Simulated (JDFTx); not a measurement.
# SnS: equation of state with PBEsol

SnS:

```
CELL_PARAMETERS angstrom
0.00000 3.26514 3.26514
3.26514 0.00000 3.26514
3.26514 3.26514 0.00000
ATOMIC_POSITIONS crystal
Sn 0.00000 0.00000 0.00000
S 0.25000 0.25000 0.25000
```

Measurements of this composition are mostly on another form, of space group No. 62.

```
Program                                 : JDFTx 1.7.0 (patched build)
Task                                    : equation of state
Functional                              : PBEsol
Potentials or basis                     : PseudoDojo-SR-PBEsol-0.4.1-standard with smoothed tails
Cutoff                                  : 980 eV
Density cutoff                          : 7837 eV
k mesh                                  : 7 × 7 × 7
Occupations                             : fermi-dirac, width 0.05 eV
Spin                                    : no spin polarisation
Local potential set to -Z/r beyond      : 6 bohr
Bands                                   : 16
Density cutoff over wavefunction cutoff : 8
Max SCF steps                           : 100
SCF threshold on the energy             : 1e-09 Ha
Solver of the electrons                 : scf
```

```json
{
  "Equilibrium volume": "33.08 Å³/atom",
  "Bulk modulus": "37 GPa",
  "Pressure derivative of the bulk modulus": "3.3"
}
```

Energy against volume, from the lowest point:
```tsv
volume (Å³/atom)	energy (meV/atom)
32.722	0.06
33.418	0.00
34.114	3.16
34.810	9.28
35.506	18.13
36.203	29.46
36.899	43.03
```
